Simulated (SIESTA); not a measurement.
Crystal: InTe.

```xyz
2
Lattice="0.0000 3.0800 3.0800 3.0800 0.0000 3.0800 3.0800 3.0800 0.0000" Properties=species:S:1:pos:R:3 pbc="T T T"
Te    3.0800    3.0800    3.0800
In    0.0000    0.0000    0.0000
```

* Program: SIESTA 5.4.2
* Task: relaxation of cell and atoms
* Functional: PBE
* Potentials or basis: PseudoDojo 0.4 standard (PBE files)
* Basis: DZP (energy shift 0.003 Ry; two zetas on semicore shells)
* Grid cutoff: 750 Ry
* Energy shift: 0.003 Ry
* k mesh: 6 × 6 × 6
* Occupations: fermi-dirac, width 0.05 eV
* Spin: no spin polarisation

At the start: pressure 3.7 GPa; volume 29.22 Å³/atom.

How do energy, volume and symmetry change on relaxing?

Over 4 steps the energy falls by 26.0 meV/atom and the volume is 31.73 Å³/atom (+8.6 %); space group Fm-3m (No. 225, to 0.05 Å).

Step by step:
```csv
step,energy change (eV),largest force (eV/Å),pressure (GPa),volume (Å³)
1,0.0000,0.0000,3.70,58.44
2,-0.0043,0.0000,3.50,58.63
3,-0.0504,0.0000,0.68,62.39
4,-0.0520,0.0000,0.02,63.47
```

Final structure:
```cif
data_structure
_symmetry_space_group_name_H-M 'P 1'
_symmetry_Int_Tables_number 1
_cell_length_a 4.4776
_cell_length_b 4.4776
_cell_length_c 4.4776
_cell_angle_alpha 59.994
_cell_angle_beta 59.994
_cell_angle_gamma 59.994
_cell_volume 63.47
loop_
_atom_site_label
_atom_site_type_symbol
_atom_site_fract_x
_atom_site_fract_y
_atom_site_fract_z
_atom_site_occupancy
Te1 Te 0.50000 0.50000 0.50000 1
In1 In 0.00000 0.00000 0.00000 1
```

Caveat: the basis of atomic orbitals isn't converged, which shifts pressures, moduli and gaps.

Cost: a run of the PBE cell relaxation behind this (2 atoms in its input) needed 2.4 min on one thread of Intel Xeon 6975P-C (Granite Rapids). Launch command: `siesta < InTe.fdf > InTe.out 2>&1`. The host was shared with other jobs.
